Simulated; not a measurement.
**CsH under compression and expansion**

```xyz
2
Lattice="0.0000 3.1913 3.1913 3.1913 0.0000 3.1913 3.1913 3.1913 0.0000" Properties=species:S:1:pos:R:3 pbc="T T T"
Cs    0.0000    0.0000    0.0000
H     3.1913    3.1913    3.1913
```

Structure from Materials Project entry mp-1057286 (possibly hypothetical), not relaxed further.

Spin–orbit coupling is left out, though it moves levels of the heavy atoms by tenths of an eV or more.

All numbers are computed: DFT, r2SCAN, all-electron LAPW, scalar-relativistic; DFT, r2SCAN, PAW with the program's default frozen-core files, scalar-relativistic.

For LAPW: a Γ-centred 7×7×7 k mesh, Fermi–Dirac smearing of 0.02 eV, basis error target 0.5 meV/atom, no spin polarisation. PAW takes a cutoff of 500 eV at this cell (files made with PBE, cores remade for this functional). The runs share mesh, smearing and spin set-up. Plane-wave (PAW) pressures include the program's estimate of the Pulay term.

The cell above is scaled evenly, with fractional coordinates and shape held.

| V/V(cell) | V (Å³/atom) | P, LAPW (GPa) | P, PAW (GPa) | gap on the k mesh, LAPW (eV) | free energy over the lowest listed, PAW (meV/atom) |
| --- | --- | --- | --- | --- | --- |
| 0.9405 | 30.566 | 0.65 | 0.65 | 2.85 | 3.6 |
| 0.9700 | 31.525 | 0.30 | 0.30 | 2.88 | 0.8 |
| 1.0000 | 32.500 | -0.01 | -0.02 | 2.91 | 0.0 |
| 1.0300 | 33.475 | ? | ? | ? | ? |
| 1.0600 | 34.450 | -0.52 | -0.52 | 2.96 | 3.4 |

(1) Fill in the row V/V(cell) = 1.0300.

(2) What do Birch–Murnaghan fits to the pressures give?

## Answers

(1) P, LAPW (GPa) = -0.28, P, PAW (GPa) = -0.28, gap on the k mesh, LAPW (eV) = 2.94, free energy over the lowest listed, PAW (meV/atom) = 0.9.

(2) LAPW: V0 = 32.45 Å³/atom, B0 = 10 GPa, B0′ = 3.8; PAW: V0 = 32.45 Å³/atom, B0 = 10 GPa, B0′ = 3.8.

Timing: 10 timed runs behind this (inputs of 2 atoms) took 4 to 15 s of wall time each (median 5 s), on one thread of Arm Neoverse V2. Launch command: `dft run input.yaml --threads 1 --pin off --max-ram 2048MiB --backend cpu --events-out ev --progress --plain --runs-dir out`. The hosts were shared with other jobs. The program was a development build.
